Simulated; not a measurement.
## Zone-centre phonons of HfCo at 25 GPa: input and output

Method: DFT PBEsol, scalar-relativistic, plane waves, PAW.

Launched with:
```bash
dft run input.yaml --threads 1 --pin off --max-ram 3072MiB --backend cpu --events-out ev --progress --plain --runs-dir out
```

Input (bare energies are in eV):
```yaml
crystal:
  lattice:
    - [2.9969881458, 0.0, 0.0]
    - [0.0, 2.9969881458, 0.0]
    - [0.0, 0.0, 2.9969881458]
  atoms:
    - { symbol: Hf, position: [0.5, 0.5, 0.5] }
    - { symbol: Co, position: [0.0, 0.0, 0.0] }
basis:
  ecutwfc: 420
kpoints:
  mp_grid: { grid: [14, 14, 14] }
hamiltonian:
  xc: pbesol
scf:
  occupations: { method: fermi_dirac, width: 0.15 }
output:
  eigenvalues: true
phonons:
  method: dfpt
  eigenvectors: true
```

The end of the output:
```
--- Phonons (Γ-DFPT): 2 representative perturbations + reference, on 288 of 2744 k-points (Σ response iterations 7) ---
  k mesh reduced under 8 symmetry operations, with k and −k counted as one. Each operation leaves every solved perturbation unchanged. A smaller set is not used because it would not reduce the number of displacements ...
  ASR residual: 6.387e-4 → 0.000e0 eV/Å²; symmetrization residual: 9.282e-7 eV/Å²
  ASR residual per site (eV/Å²): 5.32e-4 6.39e-4
  Γ frequencies (cm⁻¹): 0.00 0.00 0.00 218.42 218.42 218.42
  non-analytic LO–TO correction: not included (Born effective charges unavailable; polar crystals: no LO–TO splitting at Γ)
```

Time: 76 s on 1 thread of Arm Neoverse V1, with other jobs on the host, peak memory 0.93 GiB.

In a metal, frequencies and elastic constants depend on the k mesh and the smearing, soft modes and shear constants most. Spin polarisation was left out, and a magnetic state may lie lower. Spin–orbit coupling is left out, which can shift energies with elements as heavy as these. Other phases may be more stable at this pressure.